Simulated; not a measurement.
## TiSi under changes of volume

One of the cells (14.630 Å³/atom); the others are scaled copies at fixed shape and fractional positions:

```
Ti Si
1.0
     1.81618   -2.11762    0.00000
     1.81618    2.11762    0.00000
     0.00000    0.00000    3.80393
Ti Si
1 1
Cartesian
  1.8162 0.0000 0.0000
  0.0000 0.0000 1.9020
```

The cell comes from a database or a generator and needn't be the stable form of this composition.

```yaml
Program: an electronic-structure code
Functional: PBE
Potentials_or_basis: PseudoDojo standard (PBE files)
Cutoff: 1143 eV
Density_cutoff: 4572 eV
k_mesh: 10 × 10 × 7
Occupations: fermi-dirac, width 0.05 eV
Spin: no spin polarisation
```

```csv
volume (Å³/atom),energy over the lowest point (meV/atom),pressure (GPa)
13.752,25.21,9.6
14.045,10.88,6.1
14.337,2.65,2.9
14.630,0.00,0.0
14.922,?,?
15.215,9.32,-4.9
15.508,20.36,-7.1
```

**Question.** What does the run at 14.922 Å³/atom give?

**Answer.** Energy over the lowest point 2.38 meV/atom; pressure -2.6 GPa.

Worked out: A Birch-Murnaghan fit of order 3 (a polynomial in V^(-2/3)) to the other rows has its minimum at 14.63 Å³/atom with B0 = V·E''(V) = 137 GPa and B' = 4.0 at fixed shape and positions, which overstates the stiffness. It gives 2.37 meV/atom at 14.922 Å³/atom, against the run's 2.38, and -dE/dV = -2.6 GPa, against -2.6.

Energies are extrapolated to zero smearing.

Time and hardware: 7 timed runs behind this (PBE single point; inputs of 2 atoms) took 4.9 to 7.6 s of wall time each (median 5.1 s), on 2 threads of Arm Neoverse V1. Launch command: `dft run input.yaml --threads 2 --pin off --max-ram 5632MiB --backend cpu --events-out ev --progress --plain --runs-dir out`. The hosts were shared with other jobs. The program was a development build.
